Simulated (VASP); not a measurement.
A calculation with VASP 6.6.1 of Sb2Au (ASE script, structure typed inline):

Contents of run.py:

```python
from ase import Atoms
from ase.calculators.vasp import Vasp
from ase.dft.bandgap import bandgap

atoms = Atoms(
    ['Au', 'Sb', 'Sb'],
    cell=[[0.0, 3.328, 3.328], [3.328, 0.0, 3.328], [3.328, 3.328, 0.0]],
    scaled_positions=[[0.0, 0.0, 0.0], [0.75, 0.75, 0.75], [0.25, 0.25, 0.25]],
    pbc=True,
)
calc = Vasp(
    directory='calc',
    xc='lda',
    pp='LDA',
    setups='minimal',
    prec='Accurate',
    encut=500,
    ediff=1e-06,
    ismear=0,
    sigma=0.05,
    lreal=False,
    lasph=True,
    nelm=60,
    algo='Normal',
    isif=2,
    lwave=False,
    lcharg=True,
    lelf=True,
    lvhar=True,
    kpts=[7, 7, 7],
    gamma=True,
    nbands=18,
)
atoms.calc = calc

print('energy (eV):', atoms.get_potential_energy())
print('free energy (eV):', atoms.get_potential_energy(force_consistent=True))
print('forces (eV/A):')
print(atoms.get_forces())
print('stress (eV/A^3, Voigt):', atoms.get_stress())
print('Fermi level (eV):', calc.get_fermi_level())
gap, top, bottom = bandgap(calc)
print('band gap (eV):', gap, 'from (spin, k, band)', top, 'to', bottom)
```

Potentials or basis: VASP PAW LDA potentials, release 64 (Au, Sb).

Launch:

```sh
$ python run.py
```

**Question.** Write the same calculation in another form: native input, structure from a POSCAR.

**Answer.** As run:

Contents of INCAR:

```
SYSTEM = Sb2Au
PREC = Accurate
ENCUT = 500
EDIFF = 1E-6
ISMEAR = 0
SIGMA = 0.05
LREAL = .FALSE.
LASPH = .TRUE.
NELM = 80
ALGO = Normal
ISIF = 2
LWAVE = .FALSE.
LCHARG = .FALSE.
GGA = CA
```

KPOINTS

```
regular mesh
0
G
  7 7 7
  0 0 0
```

The input POSCAR:

```
Sb2Au
4.7065
    0.000000000000      0.707107192181      0.707107192181
    0.707107192181      0.000000000000      0.707107192181
    0.707107192181      0.707107192181      0.000000000000
Au Sb
1 2
Direct
    0.0000000000      0.0000000000      0.0000000000
    0.7500000000      0.7500000000      0.7500000000
    0.2500000000      0.2500000000      0.2500000000
```

Potentials or basis: VASP PAW LDA potentials, release 64 (Au, Sb).

Launch:

```sh
$ cat potpaw_LDA.64/Au/POTCAR potpaw_LDA.64/Sb/POTCAR > POTCAR
$ mpirun -np 1 vasp_std > vasp.out
```

Both were run:

|  | ASE script, structure typed inline | native input, structure from a POSCAR |
| --- | --- | --- |
| Pressure | 3.2 GPa | 3.2 GPa |
| Band gap on the k mesh | none (metal or under the smearing width) | none (metal or under the smearing width) |

Keys that steer only the numerical path or the files written may differ.

Run times: of two timed runs behind this (LDA single point; inputs of 3 atoms), the shorter needed 11 s of wall time and the longer 17 s, on one MPI rank of Intel Xeon Platinum 8488C (Sapphire Rapids). The hosts were shared with other jobs.
